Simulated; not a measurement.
Here is a calculation.

Contents of input.yaml:

```yaml
crystal:
  lattice:
    - [3.8414080139, 0.0, 0.0]
    - [0.0, 3.86271575, 0.0]
    - [-1.8189421445, 0.0, 6.5289594201]
  atoms:
    - { symbol: Ta, position: [0.35046927, 0.0, 0.20868547] }
    - { symbol: Ta, position: [0.64953073, 0.0, 0.79131453] }
    - { symbol: O, position: [0.5, 0.0, 0.5] }
    - { symbol: O, position: [0.81023943, 0.0, 0.12937875] }
    - { symbol: O, position: [0.18976057, 0.0, 0.87062125] }
    - { symbol: O, position: [0.3378757, 0.5, 0.20167071] }
    - { symbol: O, position: [0.6621243, 0.5, 0.79832929] }
hamiltonian:
  xc: pbesol
  pseudopotentials: { kind: paw }
kpoints:
  mp_grid: { grid: [7, 7, 4] }
scf:
  occupations: { method: fermi_dirac, width: 0.05 }
output:
  forces: true
  stress: true
  eigenvalues: true
relax:
  f_tol: 0.01
  max_steps: 40
  cell: { stress_tol: 0.05 }
```

Potentials or basis: built-in PAW.

The run is started by

```bash
$ dft run input.yaml --threads 4 --pin off --max-ram 11264MiB --backend cpu --events-out ev --progress --plain --runs-dir out
```

Question: Estimate the relaxed volume.

Answer: 13.77 Å³/atom.

Question: What does it give for the relaxed cell?

Answer: a = 3.840 Å, b = 3.860 Å, c = 6.778 Å, α = 90.00°, β = 106.37°, γ = 90.00°.

Question: Estimate the space group after relaxing (to 0.05 Å).

Answer: Cmmm (No. 65).

Question: Predict the band gap on the k mesh.

Answer: 2.21 eV, indirect (least direct gap 2.78 eV).

Forces in eV/Å, atoms in the order of the input:
```
Ta   0.000  0.000  0.001
Ta   0.000  0.000 -0.001
O    0.000  0.000  0.000
O    0.001  0.000  0.002
O   -0.001  0.000 -0.002
O    0.000  0.000  0.000
O    0.000  0.000  0.000
```

Caveat: odd divisions of the mesh miss points on the zone boundary, where band edges often lie, so the gap on the mesh can be too wide; the plane-wave basis is chosen anew once the cell has moved, so the energies of steps on either side of that aren't comparable; the pressure holds a Pulay correction of +0.7 GPa for the finite cutoff; spin-orbit coupling is left out, which moves the levels of the heavy elements; the PAW data sets come from PBE, with cores solved anew for the run's functional, which leaves a small shift of forces and pressure. A k mesh can miss the band edges.

The PBEsol cell relaxation behind this (7 atoms in its input) took 20 s of wall time on 4 threads of Intel Xeon Platinum 8488C (Sapphire Rapids), with a peak memory of 0.57 GiB. The host was shared, and the program was a development build.
